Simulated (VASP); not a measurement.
# CdTe in VASP: further runs, part 2 of 2

VASP 6.6.1. The steps go on from the part before.

### 3 Single point, PBE

This run uses another cell than the first one, of 65.28 Å³/atom, 1.670 times its volume.

Contents of INCAR:

```
PREC = Accurate
ENCUT = 400
EDIFF = 1E-7
ISMEAR = 0
SIGMA = 0.05
LREAL = F
LASPH = T
NELM = 120
ALGO = Normal
ISIF = 2
LWAVE = F
LCHARG = F
LDIPOL = T
IDIPOL = 3
DIPOL = 0.5 0.5 0.500
GGA = PE
NBANDS = 52
LVHAR = T
LVACPOTAV = T
```

Contents of KPOINTS:

```
Automatic mesh
0
Gamma
  4 4 1
```

Contents of POSCAR:

```
CdTe
1.0
    4.6757524138      0.0000000000      0.0000000000
    2.2923268944      4.0752788916      0.0000000000
    0.0000000000      0.0000000000     27.4073250066
Cd Te
4 4
Direct
    0.8484730000      0.8484730000      0.2736494714
    0.1515270000      0.1515270000      0.4129717693
    0.8484730000      0.8484730000      0.5522940672
    0.1515270000      0.1515270000      0.6916163652
    0.1821900000      0.1821900000      0.3083836348
    0.8178100000      0.8178100000      0.4477059328
    0.1821900000      0.1821900000      0.5870282307
    0.8178100000      0.8178100000      0.7263505286
```

Potentials or basis: VASP PAW PBE potentials, release 64 (Cd, Te).

Run with:

```console
cat potpaw_PBE.64/Cd/POTCAR potpaw_PBE.64/Te/POTCAR > POTCAR
mpirun -np 1 vasp_std > vasp.out
```

OUTCAR:

```text
PREC = Accurate
   ENCUT = 400
   EDIFF = 1E-7
   ISMEAR = 0
   LREAL = F
   LASPH = T
   NELM = 120
   ISIF = 2
   GGA = PE

 Found      7 irreducible k-points:

 Following reciprocal coordinates:
            Coordinates               Weight
  0.000000  0.000000  0.000000      1.000000
  0.250000  0.000000  0.000000      4.000000
  0.500000  0.000000  0.000000      2.000000
  0.250000  0.250000  0.000000      2.000000
  0.500000  0.250000  0.000000      4.000000
 -0.250000  0.250000  0.000000      2.000000
   k-points           NKPTS =      7   k-points in BZ     NKDIM =      7   number of bands    NBANDS=     52
   number of dos      NEDOS =    301   number of ions     NIONS =      8
   total plane-waves  NPLWV = 162000
   dimension x,y,z NGX =    30 NGY =   30 NGZ =  180
   dimension x,y,z NGXF=    60 NGYF=   60 NGZF=  360
   ions per type =               4   4
   NGX,Y,Z   is equivalent  to a cutoff of  10.67, 10.67, 10.92 a.u.
   NGXF,Y,Z  is equivalent  to a cutoff of  21.33, 21.33, 21.84 a.u.
 SYSTEM =  unknown system
   PREC   = accura    normal or accurate (medium, high low for compatibility)
   ISTART =      0    job   : 0-new  1-cont  2-samecut
   ICHARG =      2    charge: 1-file 2-atom 10-const
   ISPIN  =      1    spin polarized calculation?
   LNONCOLLINEAR =      F non collinear calculations
   LSORBIT =      F    spin-orbit coupling
   LASPH  =      T    aspherical Exc in radial PAW
   ENCUT  =  400.0 eV  29.40 Ry    5.42 a.u.   7.62  7.62 44.69*2*pi/ulx,y,z
   NELM   =    120;   NELMIN=  2; NELMDL= -5     # of ELM steps
   EDIFF  = 0.1E-06   stopping-criterion for ELM
   LREAL  =      F    real-space projection
   EDIFFG = 0.1E-05   stopping-criterion for IOM
   NSW    =      0    number of steps for IOM
   IBRION =     -1    ionic relax: 0-MD 1-quasi-New 2-CG
   NFREE  =      0    steps in history (QN), initial steepest desc. (CG)
   ISIF   =      2    stress and relaxation
   ISYM   =      2    0-nonsym 1-usesym 2-fastsym
   POTIM  = 0.5000    time-step for ionic-motion
   TEBEG  =    0.0;   TEEND  =   0.0 temperature during run
   PSTRESS=    0.0 pullay stress
   NELECT =      72.0000    total number of electrons
   NUPDOWN=      -1.0000    fix difference up-down
   EMIN   =  10.00;   EMAX   =-10.00  energy-range for DOS
   EFERMI =   0.00;   METHOD = LEGACY
   ISMEAR =     0;   SIGMA  =   0.05  broadening in eV -4-tet -1-fermi 0-gaus
   EFERMI_NEDOS =   21; number of points for ismear=-14 and -15
   IALGO  =     38    algorithm
   IMIX   =      4    mixing-type and parameters
     AMIX     =   0.40;   BMIX     =  1.00
     AMIX_MAG =   1.60;   BMIX_MAG =  1.00
  volume/ion in A,a.u.               =      65.28       440.54
  Fermi-wavevector in a.u.,A,eV,Ry     =   0.845721  1.598181  9.731488  0.715244
  Thomas-Fermi vector in A             =   1.960954
   LORBIT       =      0    0 simple, 1 ext, 2 COOP (PROOUT), +10 PAW based schemes
   GGA     = PE    functional components
   LHFCALC =     F    Hartree Fock is set to
   AEXX    =    0.0000 exact exchange contribution
   IVDW    =     0    specifies the selected vdW correction
   LEPSILON=     F    determine dielectric tensor
   LRPA    =     F    only Hartree local field effects (RPA)
 non-spin polarized calculation
 Gauss-broadening in eV      SIGMA  =   0.05
  energy-cutoff  :      400.00
  volume of cell :      522.25
 maximum number of plane-waves:      9547
   NGX = 15   NGY = 15   NGZ = 89

 dipolmoment           0.000000      0.000000     -0.000002 electrons x Angstroem

 number of electron      71.9999969 magnetization

 dipolmoment           0.000000      0.000000      0.348652 electrons x Angstroem

 Free energy of the ion-electron system (eV)
  ---------------------------------------------------
  ext. energy  EPLUGINS =         0.00000000
  ---------------------------------------------------
  free energy    TOTEN  =       -17.63884000 eV

  energy without entropy =      -17.62955939  energy(sigma->0) =      -17.63419969

 E-fermi :  -0.7109     XC(G=0):  -5.0737

 val. band max:       -0.7314945631   @ k =   0.0000   0.0000   0.0000
 cond. band min:      -0.6901007697   @ k =   0.5000   0.0000   0.0000
 fundamental gap:      0.0413937934
 Fermi energy:        -0.7108547878

 k-point     1 :       0.0000    0.0000    0.0000
  band No.  band energies     occupation
      1     -12.8696      2.00000
      2     -12.1662      2.00000
      3     -11.4290      2.00000
      4     -10.5750      2.00000
      5     -10.2535      2.00000
      6     -10.2494      2.00000
[... 40 lines left out ...]
     47       3.5579      0.00000
     48       4.0610      0.00000

 k-point     2 :       0.2500    0.0000    0.0000
  band No.  band energies     occupation
      1     -12.7554      2.00000
      2     -12.0592      2.00000
      3     -11.3222      2.00000
      4     -10.4722      2.00000
      5     -10.2238      2.00000
      6     -10.1920      2.00000
[... 40 lines left out ...]
     47       4.0596      0.00000
     48       4.2434      0.00000

 k-point     3 :       0.5000    0.0000    0.0000
  band No.  band energies     occupation
      1     -12.6431      2.00000
      2     -11.9549      2.00000
      3     -11.2181      2.00000
      4     -10.3744      2.00000
      5     -10.2022      2.00000
      6     -10.1618      2.00000
[... 40 lines left out ...]
     47       4.2459      0.00000
     48       4.5955      0.00000

 k-point     4 :       0.2500    0.2500    0.0000
  band No.  band energies     occupation
      1     -12.7526      2.00000
      2     -12.0564      2.00000
      3     -11.3193      2.00000
      4     -10.4695      2.00000
      5     -10.2193      2.00000
      6     -10.1938      2.00000
[... 40 lines left out ...]
     47       4.0241      0.00000
     48       4.3253      0.00000

 k-point     5 :       0.5000    0.2500    0.0000
  band No.  band energies     occupation
      1     -12.6414      2.00000
      2     -11.9531      2.00000
      3     -11.2162      2.00000
      4     -10.3727      2.00000
      5     -10.2062      2.00000
      6     -10.1463      2.00000
[... 40 lines left out ...]
     47       4.2652      0.00000
     48       4.4129      0.00000

 k-point     6 :      -0.2500    0.2500    0.0000
  band No.  band energies     occupation
      1     -12.6441      2.00000
      2     -11.9558      2.00000
      3     -11.2189      2.00000
      4     -10.3752      2.00000
      5     -10.2084      2.00000
      6     -10.1461      2.00000
[... 40 lines left out ...]
     47       4.3858      0.00000
     48       4.4450      0.00000

 [... further k-points ...]

 [bands above 48 left out]

------------------------ aborting loop because EDIFF is reached ----------------------------------------

  FORCE on cell =-STRESS in cart. coord.  units (eV):
  Direction    XX          YY          ZZ          XY          YZ          ZX
  --------------------------------------------------------------------------------------
  -------------------------------------------------------------------------------------
  Total       -1.6206634     -1.6456382      1.2740894      0.0222000     -0.0122950     -0.0210224
  in kB       -4.9719633     -5.0485825      3.9087239      0.0681065     -0.0377193     -0.0644937
  external PRESSURE =      -2.0372740 kB  Pullay stress =       0.0000000 kB

 VOLUME and BASIS-vectors are now :
 -----------------------------------------------------------------------------
  energy-cutoff  :      400.00
  volume of cell :      522.25
      direct lattice vectors                 reciprocal lattice vectors
     4.675752414  0.000000000  0.000000000     0.213869322 -0.120300576  0.000000000
     2.292326894  4.075278892  0.000000000     0.000000000  0.245381979  0.000000000
     0.000000000  0.000000000 27.407325007     0.000000000  0.000000000  0.036486596

 POSITION                                       TOTAL-FORCE (eV/Angst)
 -----------------------------------------------------------------------------------
      5.91223      3.45776      7.50000        -0.041007     -0.023983      0.445854
      1.05585      0.61751     11.31845        -0.009098     -0.005321      0.448160
      5.91223      3.45776     15.13690        -0.011202     -0.006551      0.402165
      1.05585      0.61751     18.95535         0.012706      0.007431      0.270620
      1.26951      0.74248      8.45197         0.059979      0.035079     -0.758794
      5.69856      3.33280     12.27042         0.001677      0.000981     -0.385120
      1.26951      0.74248     16.08887        -0.014514     -0.008489     -0.449695
      5.69856      3.33280     19.90733         0.001459      0.000853      0.026810
 -----------------------------------------------------------------------------------
    total drift:                               -0.000181     -0.000106      0.001683

  FREE ENERGIE OF THE ION-ELECTRON SYSTEM (eV)
  ---------------------------------------------------
  free  energy   TOTEN  =       -17.6388399952 eV

  energy  without entropy=      -17.6295593885  energy(sigma->0) =      -17.63419969

 vacuum level on the upper side and lower side of the slab         5.439         2.127
```

Run time: 5.2 min. Hardware: 1 thread of Intel Xeon Platinum 8488C (Sapphire Rapids), shared host; peak memory 0.45 GiB.

The run converged, but some of its settings lie outside the range that counts as converged, so its numbers aren't taken as properties of the slab.

What came out:

| Quantity | Value |
| --- | --- |
| Free energy | -17.6388 eV |
| Largest force | 0.762 eV/Å |
| Band gap on the k mesh | none (metal or under the smearing width) |
| Work function of the upper face | 6.15 eV |
| Work function of the lower face | 2.84 eV |

Caveat: the k mesh is coarse (spacing up to 0.39 Å⁻¹), so the values aren't converged.

### 4 Single point, PBE

This run uses another cell than the first one, of 43.84 Å³/atom, 1.122 times its volume.

INCAR is that of step 3.

Contents of KPOINTS:

```
Automatic mesh
0
Gamma
  7 7 1
```

Contents of POSCAR:

```
CdTe
1.0
    4.6757524138      0.0000000000      0.0000000000
    2.2923268944      4.0752788916      0.0000000000
    0.0000000000      0.0000000000     18.4073250066
Cd Te
4 4
Direct
    0.8484730000      0.8484730000      0.1629785968
    0.1515270000      0.1515270000      0.3704205526
    0.8484730000      0.8484730000      0.5778625083
    0.1515270000      0.1515270000      0.7853044641
    0.1821900000      0.1821900000      0.2146955359
    0.8178100000      0.8178100000      0.4221374917
    0.1821900000      0.1821900000      0.6295794474
    0.8178100000      0.8178100000      0.8370214032
```

Run with:

```console
cat potpaw_PBE.64/Cd/POTCAR potpaw_PBE.64/Te/POTCAR > POTCAR
mpirun -np 1 vasp_std > vasp.out
```

It took 6.4 min on 1 thread of Intel Xeon Platinum 8488C (Sapphire Rapids), shared host; peak memory 0.42 GiB.

These settings aren't checked as converged: the numbers below hold their error.

What came out:

* Free energy: -17.7318 eV
* Largest force: 0.716 eV/Å
* Band gap on the k mesh: none (metal or under the smearing width)

### 5 Single point, PBE

This run uses another cell than the first one, of 48.61 Å³/atom, 1.244 times its volume.

INCAR is that of step 4.

KPOINTS is that of step 4.

Contents of POSCAR:

```
CdTe
1.0
    4.6757524138      0.0000000000      0.0000000000
    2.2923268944      4.0752788916      0.0000000000
    0.0000000000      0.0000000000     20.4073250066
Cd Te
4 4
Direct
    0.8484730000      0.8484730000      0.1960080510
    0.1515270000      0.1515270000      0.3831198600
    0.8484730000      0.8484730000      0.5702316691
    0.1515270000      0.1515270000      0.7573434781
    0.1821900000      0.1821900000      0.2426565219
    0.8178100000      0.8178100000      0.4297683309
    0.1821900000      0.1821900000      0.6168801400
    0.8178100000      0.8178100000      0.8039919490
```

Run with:

```console
cat potpaw_PBE.64/Cd/POTCAR potpaw_PBE.64/Te/POTCAR > POTCAR
mpirun -np 1 vasp_std > vasp.out
```

Wall time 7.5 min (1 thread of Intel Xeon Platinum 8488C (Sapphire Rapids), shared host); peak memory 0.44 GiB.

The run converged, but some of its settings lie outside the range that counts as converged, so its numbers aren't taken as properties of the slab.

Results:

```
Free energy            : -17.7009 eV
Largest force          : 0.707 eV/Å
Band gap on the k mesh : none (metal or under the smearing width)
```

### 6 Single point, PBE

This run uses another cell than the first one, of 58.14 Å³/atom, 1.488 times its volume.

Edit INCAR of step 5 so:

```diff
@@ -4,3 +4,3 @@
 ISMEAR = 0
-SIGMA = 0.05
+SIGMA = 0.02
 LREAL = F
```

Contents of KPOINTS:

```
Automatic mesh
0
Gamma
  6 6 1
```

Contents of POSCAR:

```
CdTe
1.0
    4.6757524138      0.0000000000      0.0000000000
    2.2923268944      4.0752788916      0.0000000000
    0.0000000000      0.0000000000     24.4073250066
Cd Te
4 4
Direct
    0.8484730000      0.8484730000      0.2458278406
    0.1515270000      0.1515270000      0.4022747883
    0.8484730000      0.8484730000      0.5587217360
    0.1515270000      0.1515270000      0.7151686838
    0.1821900000      0.1821900000      0.2848313162
    0.8178100000      0.8178100000      0.4412782640
    0.1821900000      0.1821900000      0.5977252117
    0.8178100000      0.8178100000      0.7541721594
```

Potentials or basis: VASP PAW PBE potentials, release 64 (Cd, Te).

Run with:

```console
cat potpaw_PBE.64/Cd/POTCAR potpaw_PBE.64/Te/POTCAR > POTCAR
mpirun -np 1 vasp_std > vasp.out
```

Run time: 13 min. Hardware: 1 thread of Intel Xeon Platinum 8488C (Sapphire Rapids), shared host; peak memory 0.47 GiB.

The run converged, but some of its settings lie outside the range that counts as converged, so its numbers aren't taken as properties of the slab.

What came out:

* Free energy: -17.6907 eV
* Largest force: 0.703 eV/Å
* Band gap on the k mesh: none (metal or under the smearing width)
* Work function of the upper face: 6.09 eV
* Work function of the lower face: 2.90 eV
